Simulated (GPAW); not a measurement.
Crystal: N.

```xyz
2
Lattice="2.5195 0.0000 0.0000 -1.2597 2.1819 0.0000 0.0000 0.0000 2.4460" Properties=species:S:1:pos:R:3 pbc="T T T"
N     0.0000    1.4546    1.8345
N     1.2597    0.7273    0.6115
```

The real solid is made of molecules; this cell is a model form.

| Item | Value |
| --- | --- |
| Program | GPAW 26.7.0 |
| Task | relaxation of cell and atoms |
| Functional | PBE |
| Potentials or basis | PAW data sets generated in the run's folder for this functional |
| Cutoff | 800 eV |
| Basis | pw |
| k mesh | 7 × 7 × 7 |
| Occupations | fermi-dirac, width 0.05 eV |
| Spin | collinear spin, ferromagnetic start |
| Starting moments | [0.5, 0.5] μB |

At the start: pressure 8.2 GPa; volume 6.72 Å³/atom.

**Question.** Where does the relaxation end?

**Answer.** Over 11 steps the energy falls by 12.8 meV/atom and the volume is 7.00 Å³/atom (+4.1 %); space group P6_3/mmc (No. 194, to 0.05 Å); moment 0.00 μB per cell.

Step by step:
```csv
step,energy change (eV),largest force (eV/Å),pressure (GPa),volume (Å³)
1,0.0000,0.0000,8.16,13.45
2,-0.0058,0.0000,7.00,13.52
3,-0.0146,0.0000,4.92,13.65
4,-0.0225,0.0000,2.31,13.82
5,-0.0257,0.0001,-0.45,14.02
6,-0.0259,0.0001,-0.44,14.02
7,-0.0258,0.0001,-0.43,14.02
8,-0.0258,0.0001,-0.40,14.01
9,-0.0259,0.0002,-0.36,14.01
10,-0.0258,0.0004,-0.32,14.00
11,-0.0257,0.0006,-0.26,14.00
```

Final structure:
```
N
1.0
     2.57037    0.00000    0.00000
    -1.28519    2.22601    0.00000
     0.00000    0.00000    2.44669
N
2
Direct
  0.33333 0.66667 0.75000
  0.66667 0.33333 0.25000
```

Caveat: the k mesh is coarse (spacing up to 0.41 Å⁻¹), so the values aren't converged; each step starts from the last one's moments, so a moment once lost doesn't come back; the real-space grid changes only in steps as the cell moves.

Run time: the PBE cell relaxation behind this (2 atoms in its input) took 99 s of wall time on one thread of Intel Xeon Platinum 8488C (Sapphire Rapids). The host was shared with other jobs, which can slow a run.
